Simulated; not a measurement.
# SnS (Fm-3m): further runs

The runs below take SnS through single point, with PBE.

All numbers are computed with an electronic-structure code; they aren't measurements. Logs are shortened: lines on timing, memory, paths and dates and some standing lists are left out, and cuts for length are marked.

### Step 1. The structure

The structure is cubic, space group Fm-3m (No. 225). Conventional cell: a = 5.800 Å, b = 5.800 Å, c = 5.800 Å, α = 90.00°, β = 90.00°, γ = 90.00°. Sn (site symmetry m-3m) has 6 S at 2.90 Å as nearest neighbours. S (site symmetry m-3m) is surrounded by 6 Sn at 2.90 Å.

Measurements of this composition are mostly on another form, of space group No. 62.

### Step 2. Single point, PBE

input.yaml reads:

```yaml
crystal:
  lattice:
    - [0.0, 2.9, 2.9]
    - [2.9, 0.0, 2.9]
    - [2.9, 2.9, 0.0]
  atoms:
    - { symbol: Sn, position: [0.5, 0.5, 0.5] }
    - { symbol: S, position: [0.0, 0.0, 0.0] }
hamiltonian:
  xc: pbe
  pseudopotentials: { kind: paw }
kpoints:
  mp_grid: { grid: [8, 8, 8] }
scf:
  occupations: { method: gaussian, width: 0.017 }
output:
  forces: true
  stress: true
  eigenvalues: true
```

Potentials or basis: built-in PAW.

On the command line:

```bash
$ dft run input.yaml --threads 2 --pin off --max-ram 5632MiB --backend cpu --events-out ev --progress --plain --runs-dir out
```

The program printed:

```text
Warning: RAYON_NUM_THREADS=2 ignored (pool sized by the plan → 2); use --threads N
Engine: dft, x86_64-unknown-linux-gnu
Pseudopotentials: kind: paw
Pseudopotential: Sn, paw, valence charge 14, recommended cutoff 420 eV (normal), Sn.paw
Pseudopotential: S, paw, valence charge 6, recommended cutoff 420 eV (normal), S.paw
Functional definition: PBE
  parameter kappa = 0.804
  parameter beta = 0.06672455060314922
  exchange = pbe_x(kappa = kappa, mu = beta*pi^2/3)
  correlation = pbe_c(beta = beta)
Crystal: 2 atoms, lattice volume = 48.778 Å³
Basis set: ecut = 420 eV, 941 PW (Γ), exchange–correlation on 60×60×60 points (8 copies of the dense FFT grid, shifted against one another)
Bands: 14, of which v1, the nominal top of the filled ones, is band 10 counted from 1 (9 counted from 0)
Symmetry: 48 space group operations
Space group: Fm-3m (ITA 225), of the structure as read, at distance tolerance 3.7e-5 Å
k-points: 29 of 512
Non-local potential: Sn, projectors of the file, l = 0: 2, l = 1: 2, l = 2: 2, l = 3: 2
Non-local potential: S, projectors of the file, l = 0: 2, l = 1: 2, l = 2: 2
PAW form: soft (Blöchl's): semilocal exchange-correlation on the pseudo side does not see the compensation charge
PAW one-centre angular grid: Sn, 590 points (default); XC on 64 Gauss nodes
PAW one-centre angular grid: S, 110 points (default); XC on 64 Gauss nodes
Initial density: superposition of atomic densities (neutral atoms: chi_scale 0, normalization atom), corrected by the library's trained network
Initial wavefunctions: pseudopotential atomic-orbital guess
Functional: x = pbe(κ = 0.804, μ = 0.2195149727645171), c = pbe(β = 0.06672455060314922)
SCF iter   1: F=—  HF=-6927.098956 eV  |F-HF|=—  |Δ(HF+E_count)|=         —  Δρ=5.27e-4  dr2=8.70e-5  ethr=1.77e-3  ⟨swp⟩=6.1  Hψ=2444  notcnv=0
preconditioner: auto → none  [insulator: Δε(μ)=0.633 eV  Ē_g=17.586 eV  σ=0.017 eV  W_gap=1.00  n_scr=14 (ndim 8)  ℏωp=23.8 eV  f_vac=0.000  D(μ)=0.00/eV (n_scr^D=0)  ε∞_Penn≈2.8]
SCF iter   2: F=—  HF=-6927.097654 eV  |F-HF|=—  |Δ(HF+E_count)|=   1.30e-3  Δρ=3.85e-4  dr2=6.06e-5  ethr=4.35e-7  ⟨swp⟩=3.0  Hψ=1046  notcnv=0
SCF iter   3: F=—  HF=-6927.097662 eV  |F-HF|=—  |Δ(HF+E_count)|=   8.60e-6  Δρ=1.62e-4  dr2=1.02e-5  ethr=3.03e-7  ⟨swp⟩=2.0  Hψ=659  notcnv=0
SCF iter   4: F=—  HF=-6927.097677 eV  |F-HF|=—  |Δ(HF+E_count)|=   1.50e-5  Δρ=5.94e-5  dr2=1.72e-6  ethr=5.09e-8  ⟨swp⟩=2.0  Hψ=696  notcnv=0
SCF iter   5: F=—  HF=-6927.097676 eV  |F-HF|=—  |Δ(HF+E_count)|=   1.07e-6  Δρ=1.74e-5  dr2=1.67e-7  ethr=8.61e-9  ⟨swp⟩=2.1  Hψ=606  notcnv=0
SCF iter   6: F=-6927.097676 eV  HF=-6927.097676 eV  |F-HF|=2.50e-8  |Δ(HF+E_count)|=   1.02e-7  Δρ=5.97e-6  dr2=1.98e-8  ethr=5.00e-10  ⟨swp⟩=4.4  Hψ=1378  notcnv=0
SCF 1 converged in 6 iterations: F = -6927.097676 eV  dr2 = 1.98e-8
SCF converged after 6 iterations
Free energy (F): -6927.097676 eV
Harris-Foulkes:  -6927.097676 eV  (|F-HF|=2.50e-8)
Internal energy: -6927.097676 eV  (E = F + TS)
E sigma→0 (E₀):  -6927.097676 eV
Fermi energy:    8.998511 eV
--- Per-component energies (eV) ---
  E_band       = -100.815756
  E_kinetic    = 291.125558
  E_local      = -1056.373868  (includes V_loc(G=0)·N_el)
  E_nonlocal   = -4.355763
  E_hartree    = 603.190389
  E_xc         = -480.567719
  E_vxc        = -184.141576  (∫ρ·V_xc dr)
  E_paw        = -4732.448429  (= ΣΔE_a)
  E_vpaw       = -353.444058  (= ΣTr[D̂ρ^β])
  E_aug_tail   = 0.000001  (compensation charges beyond the density's cutoff)
  E_ewald      = -1547.667846
  E_smearing   = -0.000000  (= −TS)
  E_closure    = -0.000000  (closes the sum)
  Σ components = -6927.097676   (vs F -6927.097676, Δ=0.00e0)
--- Forces (eV/Å), atoms counted from 1 ---
  atom   1  Sn     0.00000000     0.00000000     0.00000000
  atom   2  S     -0.00000000     0.00000000     0.00000000
  max |Σ_I F_I| component: 2.44e-29 eV/Å
--- Stress (GPa, compression-positive) ---
        1.301193       0.000000      -0.000000
        0.000000       1.301193       0.000000
       -0.000000      -0.000000       1.301193
  P = ⅓ Tr σ = 1.3012 GPa (13.012 kbar)
--- Band table (eV; the first three rows and the last of 29) ---
  k-point 0: bands = ["-12.9798", "-12.9798", "-12.9798", "-12.9711", "-12.9711", "-5.3480", "3.8504", "6.0701", "6.0701", "6.0701", "13.4961", "13.4961", "13.4961", "14.6020"]
  k-point 1: bands = ["-12.9793", "-12.9783", "-12.9783", "-12.9713", "-12.9713", "-5.2222", "3.1242", "6.0885", "6.0885", "6.6781", "12.4080", "12.6123", "12.6123", "14.7853"]
  k-point 2: bands = ["-12.9793", "-12.9793", "-12.9781", "-12.9672", "-12.9672", "-4.8794", "1.8925", "6.1488", "6.1488", "7.5784", "10.9726", "11.3565", "11.3565", "15.0981"]
  k-point 28: bands = ["-12.9977", "-12.9720", "-12.9720", "-12.9688", "-12.9535", "-3.8645", "1.7168", "3.6050", "3.6050", "7.6000", "10.4288", "13.1008", "13.1008", "16.3269"]
```

Run time: 0.45 s. Hardware: 2 threads of Intel Xeon 6975P-C (Granite Rapids), shared host; peak memory 0.34 GiB.

Results:

| Item | Value |
| --- | --- |
| Free energy | -6927.0977 eV |
| Pressure | 1.3 GPa |
| Band gap on the k mesh | 0.63 eV, direct |

Caveat: spin-orbit coupling is left out, which moves the levels of the heavy elements.

### Step 3. Single point, PBE

input.yaml, as its differences from that of step 2:

```diff
@@ -14,3 +14,3 @@
 scf:
-  occupations: { method: gaussian, width: 0.017 }
+  occupations: { method: gaussian, width: 0.018 }
 output:
```

Potentials or basis: built-in PAW.

On the command line:

```bash
$ dft run input.yaml --threads 2 --pin off --max-ram 5632MiB --backend cpu --events-out ev --progress --plain --runs-dir out
```

The program printed:

```text
Warning: RAYON_NUM_THREADS=2 ignored (pool sized by the plan → 2); use --threads N
[... 9 set-up lines as earlier in the session ...]
Crystal: 2 atoms, lattice volume = 48.778 Å³
Basis set: ecut = 420 eV, 941 PW (Γ), exchange–correlation on 60×60×60 points (8 copies of the dense FFT grid, shifted against one another)
Bands: 14, of which v1, the nominal top of the filled ones, is band 10 counted from 1 (9 counted from 0)
[... 2 set-up lines as earlier in the session ...]
k-points: 29 of 512
[... 8 set-up lines as earlier in the session ...]
SCF iter   1: F=—  HF=-6927.098956 eV  |F-HF|=—  |Δ(HF+E_count)|=         —  Δρ=5.27e-4  dr2=8.70e-5  ethr=1.77e-3  ⟨swp⟩=6.1  Hψ=2444  notcnv=0
preconditioner: auto → none  [insulator: Δε(μ)=0.633 eV  Ē_g=17.586 eV  σ=0.018 eV  W_gap=1.00  n_scr=14 (ndim 8)  ℏωp=23.8 eV  f_vac=0.000  D(μ)=0.00/eV (n_scr^D=0)  ε∞_Penn≈2.8]
SCF iter   2: F=—  HF=-6927.097654 eV  |F-HF|=—  |Δ(HF+E_count)|=   1.30e-3  Δρ=3.85e-4  dr2=6.06e-5  ethr=4.35e-7  ⟨swp⟩=3.0  Hψ=1041  notcnv=0
SCF iter   3: F=—  HF=-6927.097662 eV  |F-HF|=—  |Δ(HF+E_count)|=   8.60e-6  Δρ=1.62e-4  dr2=1.02e-5  ethr=3.03e-7  ⟨swp⟩=2.0  Hψ=659  notcnv=0
SCF iter   4: F=—  HF=-6927.097677 eV  |F-HF|=—  |Δ(HF+E_count)|=   1.50e-5  Δρ=5.94e-5  dr2=1.72e-6  ethr=5.09e-8  ⟨swp⟩=2.0  Hψ=696  notcnv=0
SCF iter   5: F=—  HF=-6927.097676 eV  |F-HF|=—  |Δ(HF+E_count)|=   1.07e-6  Δρ=1.74e-5  dr2=1.67e-7  ethr=8.61e-9  ⟨swp⟩=2.1  Hψ=606  notcnv=0
SCF iter   6: F=-6927.097676 eV  HF=-6927.097676 eV  |F-HF|=2.50e-8  |Δ(HF+E_count)|=   1.02e-7  Δρ=5.97e-6  dr2=1.98e-8  ethr=5.00e-10  ⟨swp⟩=4.5  Hψ=1406  notcnv=0
SCF 1 converged in 6 iterations: F = -6927.097676 eV  dr2 = 1.98e-8
SCF converged after 6 iterations
Free energy (F): -6927.097676 eV
Harris-Foulkes:  -6927.097676 eV  (|F-HF|=2.50e-8)
Internal energy: -6927.097676 eV  (E = F + TS)
E sigma→0 (E₀):  -6927.097676 eV
Fermi energy:    8.998511 eV
--- Per-component energies (eV) ---
  E_band       = -100.815757
  E_kinetic    = 291.125558
  E_local      = -1056.373869  (includes V_loc(G=0)·N_el)
  E_nonlocal   = -4.355763
  E_hartree    = 603.190390
  E_xc         = -480.567719
  E_vxc        = -184.141576  (∫ρ·V_xc dr)
  E_paw        = -4732.448429  (= ΣΔE_a)
  E_vpaw       = -353.444059  (= ΣTr[D̂ρ^β])
  E_aug_tail   = 0.000001  (compensation charges beyond the density's cutoff)
  E_ewald      = -1547.667846
  E_smearing   = -0.000000  (= −TS)
  E_closure    = -0.000000  (closes the sum)
  Σ components = -6927.097676   (vs F -6927.097676, Δ=0.00e0)
--- Forces (eV/Å), atoms counted from 1 ---
  atom   1  Sn     0.00000000     0.00000000     0.00000000
  atom   2  S     -0.00000000     0.00000000    -0.00000000
  max |Σ_I F_I| component: 2.33e-29 eV/Å
--- Stress (GPa, compression-positive) ---
        1.301193       0.000000      -0.000000
        0.000000       1.301193      -0.000000
       -0.000000       0.000000       1.301193
  P = ⅓ Tr σ = 1.3012 GPa (13.012 kbar)
--- Band table (eV; the first three rows and the last of 29) ---
  k-point 0: bands = ["-12.9798", "-12.9798", "-12.9798", "-12.9711", "-12.9711", "-5.3480", "3.8504", "6.0701", "6.0701", "6.0701", "13.4961", "13.4961", "13.4961", "14.6020"]
  k-point 1: bands = ["-12.9793", "-12.9783", "-12.9783", "-12.9713", "-12.9713", "-5.2222", "3.1242", "6.0885", "6.0885", "6.6781", "12.4080", "12.6123", "12.6123", "14.7853"]
  k-point 2: bands = ["-12.9793", "-12.9793", "-12.9781", "-12.9672", "-12.9672", "-4.8794", "1.8925", "6.1488", "6.1488", "7.5784", "10.9726", "11.3565", "11.3565", "15.0981"]
  k-point 28: bands = ["-12.9977", "-12.9720", "-12.9720", "-12.9688", "-12.9535", "-3.8645", "1.7168", "3.6050", "3.6050", "7.6000", "10.4288", "13.1008", "13.1008", "16.3269"]
```

It took 0.45 s on 2 threads of Intel Xeon 6975P-C (Granite Rapids), shared host; peak memory 0.34 GiB.

Results:

```yaml
Free_energy: -6927.0977 eV
Pressure: 1.3 GPa
Band_gap_on_the_k_mesh: 0.63 eV, direct
```

Levels at points of the mesh, in eV from the valence-band top:
| k point | band 7 | band 8 | band 9 | band 10 | band 11 | band 12 | band 13 | band 14 |
| --- | --- | --- | --- | --- | --- | --- | --- | --- |
| (0.00, 0.00, 0.00) | -4.83 | -2.61 | -2.61 | -2.61 | 4.81 | 4.81 | 4.81 | 5.92 |
| (0.00, 0.00, -0.50) | -8.28 | -2.40 | -2.40 | 0.00 | 0.63 | 1.43 | 1.43 | 8.31 |
| (0.00, -0.50, -0.50) | -5.87 | -5.86 | -4.00 | -4.00 | 3.01 | 5.45 | 5.45 | 5.52 |

Caveat: spin-orbit coupling is left out, which moves the levels of the heavy elements.

### Step 4. Single point, PBE

input.yaml, as its differences from that of step 3:

```diff
@@ -14,3 +14,3 @@
 scf:
-  occupations: { method: gaussian, width: 0.018 }
+  occupations: { method: gaussian, width: 0.019 }
 output:
```

On the command line:

```bash
$ dft run input.yaml --threads 2 --pin off --max-ram 5632MiB --backend cpu --events-out ev --progress --plain --runs-dir out
```

It took 0.45 s on 2 threads of Intel Xeon 6975P-C (Granite Rapids), shared host; peak memory 0.34 GiB.

It converged, with:

| Property | Result |
| --- | --- |
| Free energy | -6927.0977 eV |
| Pressure | 1.3 GPa |
| Band gap on the k mesh | 0.63 eV, direct |

Levels at points of the mesh, in eV from the valence-band top:
```tsv
k point	band 8	band 9	band 10	band 11	band 12	band 13
(0.00, 0.00, 0.00)	-2.61	-2.61	-2.61	4.81	4.81	4.81
(0.00, 0.00, -0.50)	-2.40	-2.40	0.00	0.63	1.43	1.43
(0.00, -0.50, -0.50)	-5.86	-4.00	-4.00	3.01	5.45	5.45
```

Caveat: spin-orbit coupling is left out, which moves the levels of the heavy elements.

### Step 5. Single point, PBE

input.yaml, as its differences from that of step 4:

```diff
@@ -14,3 +14,3 @@
 scf:
-  occupations: { method: gaussian, width: 0.019 }
+  occupations: { method: gaussian, width: 0.021 }
 output:
```

On the command line:

```bash
$ dft run input.yaml --threads 2 --pin off --max-ram 5632MiB --backend cpu --events-out ev --progress --plain --runs-dir out
```

Wall time 0.47 s (2 threads of Intel Xeon 6975P-C (Granite Rapids), shared host); peak memory 0.34 GiB.

The run converged. Its results:

| Item | Value |
| --- | --- |
| Free energy | -6927.0977 eV |
| Pressure | 1.3 GPa |
| Band gap on the k mesh | 0.63 eV, direct |

Levels at points of the mesh, in eV from the valence-band top:
```tsv
k point	band 7	band 8	band 9	band 10	band 11	band 12	band 13	band 14
(0.00, 0.00, 0.00)	-4.83	-2.61	-2.61	-2.61	4.81	4.81	4.81	5.92
(0.00, 0.00, -0.50)	-8.28	-2.40	-2.40	0.00	0.63	1.43	1.43	8.31
(0.00, -0.50, -0.50)	-5.87	-5.86	-4.00	-4.00	3.01	5.45	5.45	5.52
```

Caveat: spin-orbit coupling is left out, which moves the levels of the heavy elements. A k mesh can miss the band edges.

### Step 6. Summary

| smearing | gap on the mesh (eV) | pressure (GPa) |
| --- | --- | --- |
| gaussian 0.017 eV | 0.63 | 1.3 |
| gaussian 0.018 eV | 0.63 | 1.3 |
| gaussian 0.019 eV | 0.63 | 1.3 |
| gaussian 0.021 eV | 0.63 | 1.3 |

Alike in all rows: task single point; level PBE; potentials or basis built-in PAW; no spin polarisation; cell as given; k mesh 8 × 8 × 8; cutoff (eV) 420.

On the cell as given the gap runs from 0.63 eV (PBE) to 0.63 eV (PBE).

Caveats: spin-orbit coupling is left out, which moves the levels of the heavy elements.

Absolute energies hang on the potentials; compare differences alone.
